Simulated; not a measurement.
A run of the program is set up as follows.

The input input.yaml:

```yaml
crystal:
  lattice:
    - [2.8795009639, 0.0, 0.0]
    - [0.039072758, 2.8792794796, 0.0]
    - [0.0174953863, 0.0172449008, 5.1763391994]
  atoms:
    - { symbol: Cu, position: [0.0, 0.5, 0.0] }
    - { symbol: Cu, position: [0.5, 0.0, 0.5] }
    - { symbol: O, position: [0.99842397, 0.00167178, 0.7498871] }
    - { symbol: O, position: [0.00157603, 0.99832822, 0.2501129] }
kpoints:
  mp_grid: { grid: [9, 9, 5] }
scf:
  occupations: { method: fermi_dirac, width: 0.05 }
hamiltonian:
  xc: pbesol
  pseudopotentials: { kind: all_electron, datasets: crystal }
output:
  forces: true
  stress: true
  eigenvalues: true
  dos: { projected: false, de: 0.1, e_range: [-10, 8] }
```

Potentials or basis: all-electron PAW datasets made for the crystal.

Launch:

```console
$ dft run input.yaml --threads 2 --pin off --max-ram 8192MiB --backend cpu --events-out ev --progress --plain --runs-dir out
```

Estimate the largest force.

0.013 eV/Å.

What does it give for the band gap on the k mesh?

None (metal or under the smearing width).

Stress tensor (GPa, compression positive):
```
-0.71 -0.09 -0.01
-0.09 -0.74  0.00
-0.01  0.00 -4.64
```

Caveat: the program warned that the printed levels may be off, so bands, gaps and densities of states are rough; the run has no spin polarisation; semilocal functionals often make such compounds metallic where correlation or magnetic order opens a gap, which also shifts bond lengths. With open d or f shells a metallic result of PBEsol can be an artefact of self-interaction; +U or a hybrid may open a gap.

Time and hardware: the run behind this (4 atoms in its input) took 97 s of wall time on 2 threads of AMD EPYC 7571, with a peak memory of 1.3 GiB. The host was shared with other jobs. The program was a development build.
